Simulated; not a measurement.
VClO:

```
V Cl O
1.0
     3.30000    0.00000    0.00000
     0.00000    3.78000    0.00000
     0.00000    0.00000    7.91000
V Cl O
2 2 2
Direct
  0.50000 0.00000 0.88520
  0.00000 0.50000 0.11480
  0.00000 0.00000 0.67210
  0.50000 0.50000 0.32790
  0.00000 0.00000 0.04580
  0.50000 0.50000 0.95420
```

Base run:

```yaml
Program: an electronic-structure code
Functional: r2SCAN
Potentials_or_basis: built-in PAW
Cutoff: 500 eV
Density_cutoff: 2000 eV
k_mesh: 6 × 5 × 3
Occupations: fermi-dirac, width 0.05 eV
Spin: collinear spin, ferromagnetic start
Starting_moments: "[2.0, 2.0, 0.0, 0.0, 0.0, 0.0] μB"
```

Its results: band gap on the k mesh 0.30 eV, indirect (least direct gap 0.31 eV); pressure 1.0 GPa; net moment 4.00 μB per cell; site moments V +1.53; Cl +0.00; O +0.01 μB; largest force 0.117 eV/Å.

Q: The run is repeated on the same cell with these changes: functional from r2SCAN to BLYP; cutoff from 500 eV to 420 eV; density cutoff from 2000 eV to 1680 eV. What comes out?

A: Band gap on the k mesh none (metal or under the smearing width); pressure 5.8 GPa; net moment 4.00 μB per cell; site moments V +1.51; Cl +0.00; O +0.00 μB; largest force 0.342 eV/Å.

r2SCAN gives the wider gap, since meta-GGAs in the generalised Kohn-Sham scheme recover part of the derivative discontinuity.

Caveats: the PAW data sets come from PBE, with cores solved anew for the run's functional, which leaves a small shift of forces and pressure; the magnetic or orbital state may not be the lowest (some runs); the k mesh misses the band edges, so the gap on the mesh is wider than the one along the path (some runs); the potentials were made for another functional, which shifts forces and pressure (some runs); semilocal functionals often make such compounds metallic where correlation or magnetic order opens a gap, which also shifts bond lengths (some runs).

Not every run made on this cell is shown here.

Wall times with 6 atoms in the input: BLYP band structure, 20 s; r2SCAN band structure, 57 s. They ran on 2 threads of Arm Neoverse V2. Launch command: `dft run input.yaml --threads 2 --pin off --max-ram 5632MiB --backend cpu --events-out ev --progress --plain --runs-dir out`. This isn't a like-for-like benchmark. The hosts were shared, so the times are rough. The program was a development build.
